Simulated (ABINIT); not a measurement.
The system is YSb.

```
Sb Y
1.0
     0.00000    3.09500    3.09500
     3.09500    0.00000    3.09500
     3.09500    3.09500    0.00000
Sb Y
1 1
Direct
  0.00000 0.00000 0.00000
  0.50000 0.50000 0.50000
```

| Item | Value |
| --- | --- |
| Program | ABINIT 10.8.3 (patched build) |
| Task | relaxation of cell and atoms |
| Functional | LDA |
| Potentials or basis | PseudoDojo NC SR LDA v0.4.1 standard |
| Cutoff | 1143 eV |
| k mesh | 6 × 6 × 6 |
| Occupations | fermi-dirac, width 0.05 eV |
| Spin | no spin polarisation |

At the start: pressure -3.9 GPa; volume 29.65 Å³/atom.

Question: How do energy, volume and symmetry change on relaxing?

Answer: Over 5 steps the energy falls by 23.3 meV/atom and the volume is 27.82 Å³/atom (-6.2 %); space group Fm-3m (No. 225, to 0.05 Å).

The path:
| step | energy change (eV) | largest force (eV/Å) | pressure (GPa) | volume (Å³) |
| --- | --- | --- | --- | --- |
| 1 | 0.0000 | 0.0000 | -3.86 | 59.29 |
| 2 | -0.0154 | 0.0000 | -3.22 | 58.60 |
| 3 | -0.0464 | 0.0000 | 0.29 | 55.40 |
| 4 | -0.0466 | 0.0000 | -0.02 | 55.65 |
| 5 | -0.0466 | 0.0000 | 0.00 | 55.63 |

Final structure:
```xyz
2
Lattice="0.0000 3.0299 3.0299 3.0299 0.0000 3.0299 3.0299 3.0299 0.0000" Properties=species:S:1:pos:R:3 pbc="T T T"
Sb    0.0000    0.0000    0.0000
Y     3.0299    3.0299    3.0299
```

A run of the LDA cell relaxation behind this (2 atoms in its input) took 1.9 min of wall time on 4 MPI ranks of Intel Xeon Platinum 8259CL (Skylake/Cascade Lake). Command: `mpirun --bind-to none -np 4 abinit run.abi > log 2>&1`. The host was shared, so the time is rough.
